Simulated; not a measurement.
Runs of the program on ThS. It takes space group Fm-3m (No. 225, cubic). Conventional cell: a = 5.682 Å, b = 5.682 Å, c = 5.682 Å, α = 90.00°, β = 90.00°, γ = 90.00°. Th (site symmetry m-3m) has 6 S at 2.84 Å as nearest neighbours. Around S (site symmetry m-3m) lie 6 Th at 2.84 Å.

```tsv
task	level	cell	cutoff (eV)	points for each segment of the path	gap on the mesh (eV)	pressure (GPa)
band structure	BLYP	as given	420	14	none	(a)
single point	PBE	as given	420	-	none	2.4
single point	PBE	strained by -4 %	420	-	none	2.4
band structure	r2SCAN	as given	500	14	none	2.9
```

Alike in all rows: potentials or basis built-in PAW; no spin polarisation; k mesh 8 × 8 × 8; smearing fermi-dirac 0.05 eV.

Task: Estimate the missing entries.

Result: (a) 9.0.

Caveats: spin-orbit coupling is left out, which moves the levels of the heavy elements; the PAW data sets come from PBE, with cores solved anew for the run's functional, which leaves a small shift of forces and pressure (some runs); the magnetic or orbital state may not be the lowest (some runs).

A k mesh can miss the band edges, and the runs leave out spin-orbit coupling on Th.

A gap of «none» marks a metal or a gap under the smearing width.

Wall-clock times with 2 atoms in the input: PBE single point (2 runs), 0.42 to 1.3 s each; BLYP band structure, 1.3 s; r2SCAN band structure, 1.8 s. They ran on 2 threads of Intel Xeon 6975P-C (Granite Rapids). This isn't a like-for-like benchmark. The hosts were shared, so the times are rough. The program was a development build.
